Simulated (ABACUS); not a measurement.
AgI (Iodargyrite):

```
I Ag
1.0
     4.59000    0.00000    0.00000
    -2.29500    3.97506    0.00000
     0.00000    0.00000    7.52000
I Ag
2 2
Direct
  0.33333 0.66667 0.50000
  0.66667 0.33333 0.00000
  0.33333 0.66667 0.13000
  0.66667 0.33333 0.63000
```

```yaml
Program: ABACUS 3.10.1
Task: single point
Functional: PBE
Potentials_or_basis: PseudoDojo NC SR 0.4.1 PBE standard
Cutoff: 1116 eV
Density_cutoff: 4463 eV
Basis: plane waves
k_mesh: 7 × 7 × 4
Occupations: fermi-dirac, width 0.05 eV
Spin: no spin polarisation
```

On this cell: pressure 1.8 GPa; largest force 0.084 eV/Å; band gap on the k mesh 1.37 eV, direct.

The same run follows on a disturbed copy (atoms moved at random, drawn with an rms of 0.05 Å):

```
I Ag
1.0
     4.59000    0.00000    0.00000
    -2.29500    3.97506    0.00000
     0.00000    0.00000    7.52000
I Ag
2 2
Direct
  0.34713 0.67154 0.49694
  0.66663 0.33351 0.00054
  0.33122 0.66982 0.12828
  0.66650 0.32868 0.62817
```

Task: What does the disturbed cell give?

Result: The energy moves by +1.2 meV/atom; pressure 1.9 GPa; largest force 0.206 eV/Å; band gap on the k mesh 1.36 eV, direct.

Forces on the atoms (eV/Å):
```
I   -0.098 -0.096  0.154
I   -0.021  0.040 -0.016
Ag   0.028 -0.030 -0.103
Ag   0.091  0.087 -0.035
```

Stress tensor (GPa, compression positive):
```
 1.47 -0.14  0.17
-0.14  1.91  0.08
 0.17  0.08  2.23
```

Caveats: spin-orbit coupling is left out, which moves the levels of the heavy elements.

Of two timed runs behind this (PBE single point; inputs of 4 atoms), the shorter took 30 s of wall time and the longer 1.9 min, on 4 MPI ranks of Intel Xeon 6975P-C (Granite Rapids). Launch command: `OMP_NUM_THREADS=1 mpirun -np 4 abacus > log`. The hosts were shared with other jobs.
